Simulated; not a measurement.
A run of the program is set up as follows.

input.yaml

```yaml
crystal:
  lattice:
    - [4.9149661767, 0.0, 0.0]
    - [-2.4574830884, 4.2564855678, 0.0]
    - [0.0, 0.0, 5.43130114]
  atoms:
    - { symbol: Si, position: [0.46891141, 0.0, 0.3333333333] }
    - { symbol: Si, position: [0.0, 0.46891141, 0.6666666667] }
    - { symbol: Si, position: [0.53108859, 0.53108859, 0.0] }
    - { symbol: O, position: [0.85582882, 0.58660571, 0.8817756867] }
    - { symbol: O, position: [0.73077689, 0.14417118, 0.5484423533] }
    - { symbol: O, position: [0.41339429, 0.26922311, 0.21510902] }
    - { symbol: O, position: [0.14417118, 0.73077689, 0.4515576467] }
    - { symbol: O, position: [0.58660571, 0.85582882, 0.1182243133] }
    - { symbol: O, position: [0.26922311, 0.41339429, 0.78489098] }
hamiltonian:
  xc: r2scan
  pseudopotentials: { kind: paw }
kpoints:
  mp_grid: { grid: [6, 6, 5] }
scf:
  occupations: { method: fermi_dirac, width: 0.05 }
output:
  forces: true
  stress: true
  eigenvalues: true
relax:
  f_tol: 0.01
  max_steps: 40
  cell: { stress_tol: 0.05 }
```

Potentials or basis: built-in PAW.

Command:

```sh
$ dft run input.yaml --threads 4 --pin off --max-ram 11264MiB --backend cpu --events-out ev --progress --plain --runs-dir out
```

Problem. What does it give for the relaxed cell?

Solution. a = 4.921 Å, b = 4.921 Å, c = 5.416 Å, α = 90.00°, β = 90.00°, γ = 120.00°.

Problem. Predict the band gap on the k mesh.

Solution. 6.60 eV, indirect (least direct gap 6.90 eV).

Final structure:
```xyz
9
Lattice="4.9209 0.0000 0.0000 -2.4605 4.2616 0.0000 0.0000 0.0000 5.4164" Properties=species:S:1:pos:R:3 pbc="T T T"
Si    2.3079    0.0000    1.8055
Si   -1.1539    1.9987    3.6109
Si    1.3065    2.2630    0.0000
O     2.7675    2.5006    4.7776
O     3.2423    0.6146    2.9721
O     1.3716    1.1464    1.1666
O    -1.0889    3.1152    2.4443
O     0.7818    3.6470    0.6388
O     0.3071    1.7610    4.2497
```

Caveat: odd divisions of the mesh miss points on the zone boundary, where band edges often lie, so the gap on the mesh can be too wide; the plane-wave basis is chosen anew once the cell has moved, so the energies of steps on either side of that aren't comparable. A k mesh can miss the band edges.

Run time: the r2SCAN cell relaxation behind this (9 atoms in its input) took 19 s (wall time) on 4 threads of Arm Neoverse V2, with a peak memory of 0.6 GiB. The host was shared, so the time is rough. The program was a development build.
